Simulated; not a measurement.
**Zn under changes of volume**

One of the cells (15.451 Å³/atom); the others are scaled copies at fixed shape and fractional positions:

```
CELL_PARAMETERS angstrom
-1.56904 1.56904 1.56904
1.56904 -1.56904 1.56904
1.56904 1.56904 -1.56904
ATOMIC_POSITIONS crystal
Zn 0.00000 0.00000 0.00000
```

This isn't the form of Zn at room conditions, which is hcp.

- Program: an electronic-structure code
- Functional: r2SCAN
- Potentials or basis: all-electron LAPW, scalar-relativistic
- Cutoff: 253 eV (chosen from the basis error)
- Basis error allowed: 0.001 eV/atom
- k mesh: 12 × 12 × 12
- Occupations: fermi-dirac, width 0.05 eV
- Spin: no spin polarisation

```tsv
volume (Å³/atom)	energy over the lowest point (meV/atom)	pressure (GPa)
14.524	0.00	-0.9
14.833	?	?
15.142	9.71	-3.9
15.451	18.53	-5.1
15.760	29.32	-6.0
16.069	41.75	-6.9
16.378	55.63	-7.6
```

What does the run at 14.833 Å³/atom give?

Energy over the lowest point 3.35 meV/atom; pressure -2.5 GPa.

Worked out: A Birch-Murnaghan fit of order 3 (a polynomial in V^(-2/3)) to the other rows has its minimum at 14.37 Å³/atom, just outside them, with B0 = V·E''(V) = 91 GPa and B' = 6.9. It gives 3.40 meV/atom at 14.833 Å³/atom, against the run's 3.35, and -dE/dV = -2.6 GPa, against -2.5.

Energies are extrapolated to zero smearing.

Timing: 7 timed runs behind this (r2SCAN single point) took 5 to 5.5 s of wall time each (median 5.3 s), on one thread of Arm Neoverse V1. Launch command: `dft run input.yaml --threads 1 --pin off --max-ram 3072MiB --backend cpu --events-out ev --progress --plain --runs-dir out`. The hosts were shared, so the times are rough. The program was a development build.
